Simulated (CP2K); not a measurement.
HfS2:

```
CELL_PARAMETERS angstrom
3.63966 0.00000 0.00000
-1.81983 3.15204 0.00000
0.00000 0.00000 6.05556
ATOMIC_POSITIONS crystal
Hf 0.00000 0.00000 0.00000
S 0.33333 0.66667 0.23605
S 0.66667 0.33333 0.76395
```

The cell is a database's computed one.

Base run:

- Program: CP2K 2026.2
- Functional: PBE
- Potentials or basis: GTH_POTENTIALS Hf GTH-PBE-q12, S GTH-PBE-q6; DZVP-MOLOPT-SR-GTH basis
- Density cutoff: 6123 eV
- k mesh: 7 × 7 × 4
- Occupations: fermi-dirac, width 0.05 eV
- Spin: no spin polarisation
- Hubbard terms: Hf d U = 6.0 eV

Its results: band gap on the k mesh 2.31 eV, indirect (least direct gap 2.99 eV); largest force 0.251 eV/Å.

Question: The run is repeated on the same cell with these changes: hubbard terms from Hf d U = 6.0 eV to Hf d U = 8.0 eV. What comes out?

Answer: Band gap on the k mesh 2.63 eV, indirect (least direct gap 3.36 eV); largest force 0.307 eV/Å.

Caveats: this program's U acts on Mulliken populations of all basis functions of the shell, so it isn't the U of plane-wave codes; energies scatter by some meV and the pressure isn't listed; spin-orbit coupling is left out, which moves the levels of the heavy elements; an odd mesh through Γ misses points on the zone boundary, where band edges often lie; the basis of atomic orbitals isn't converged, which shifts pressures, moduli and gaps.

Cost: of two timed runs behind this (inputs of 3 atoms), the shorter took 22 s of wall time and the longer 23 s, on one thread of Arm Neoverse V2. Launch command: `OMP_NUM_THREADS=1 cp2k.psmp -i hfs2_pdos.inp -o hfs2_pdos.out`. The hosts were shared, so the times are rough.
